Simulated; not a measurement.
Wanted: the native input for a run.

```yaml
Task: band structure
Functional: PBEsol
Potentials_or_basis: built-in PAW
Cutoff: "420 eV (not typed: the program's choice for these potentials)"
k_mesh: 8 × 7 × 4
Occupations: fermi-dirac, width 0.05 eV
Spin: no spin polarisation
Path: "[[\"X\", \"G\", \"Y\"], [\"L\", \"G\", \"Z\"], [\"N\", \"G\", \"M\"], [\"R\", \"G\"]]"
Points_for_each_segment_of_the_path: 10
```

Ta2O5:

```
Ta O
1.0
     3.40078    0.00000    0.00000
    -0.00806    3.86025    0.00000
    -0.69986   -0.10829    8.18171
Ta O
2 5
Cartesian
  1.3540 3.7874 4.4039
  2.3994 -0.0731 8.0193
  1.4317 -0.0825 6.3326
  3.0336 3.7603 3.5191
  1.5357 0.0221 0.8299
  1.2914 1.8456 4.4828
  2.6993 1.8519 7.8392
```

The cell comes from a database or a generator and needn't be the stable form of this composition.

The input as run:

input.yaml

```yaml
crystal:
  lattice:
    - [3.4007806779, 0.0, 0.0]
    - [-0.0080609508, 3.8602487442, 0.0]
    - [-0.6998625593, -0.108290223, 8.1817118196]
  atoms:
    - { symbol: Ta, position: [0.511287, 0.996231, 0.538261] }
    - { symbol: Ta, position: [0.907262, 0.008562, 0.980151] }
    - { symbol: O, position: [0.580289, 0.000344, 0.773994] }
    - { symbol: O, position: [0.982889, 0.986187, 0.430121] }
    - { symbol: O, position: [0.472474, 0.00858, 0.101431] }
    - { symbol: O, position: [0.493677, 0.493482, 0.54791] }
    - { symbol: O, position: [0.992122, 0.506614, 0.958132] }
hamiltonian:
  xc: pbesol
  pseudopotentials: { kind: paw }
kpoints:
  mp_grid: { grid: [8, 7, 4] }
  band_path:
    path:
      - [[0.5, 0.0, 0.0], [0.0, 0.0, 0.0], [0.0, -0.5, 0.0]]
      - [[0.5, -0.5, 0.0], [0.0, 0.0, 0.0], [0.0, 0.5, -0.5]]
      - [[0.5, 0.5, -0.5], [0.0, 0.0, 0.0], [0.0, 0.0, -0.5]]
      - [[0.5, 0.0, -0.5], [0.0, 0.0, 0.0]]
    npoints: 10
scf:
  occupations: { method: fermi_dirac, width: 0.05 }
  n_extra_bands: 17
output:
  forces: true
  stress: true
  eigenvalues: true
  fatbands: false
```

Potentials or basis: built-in PAW.

The run is started by

```sh
$ dft run input.yaml --threads 4 --pin off --max-ram 11264MiB --backend cpu --events-out ev --progress --plain --runs-dir out
```

It gave:

- Pressure: -5.3 GPa
- Largest force: 0.431 eV/Å
- Band gap on the k mesh: 2.56 eV, indirect (least direct gap 2.89 eV)
- Band gap along the path: 2.53 eV, indirect (least direct gap 2.86 eV)

Caveat: the pressure holds a Pulay correction of +0.6 GPa for the finite cutoff; spin-orbit coupling is left out, which moves the levels of the heavy elements; the PAW data sets come from PBE, with cores solved anew for the run's functional, which leaves a small shift of forces and pressure.

Wall time 8.2 s on 4 threads of Intel(R) Xeon(R) 6975P-C (Granite Rapids) (shared host), peak memory 0.74 GiB.
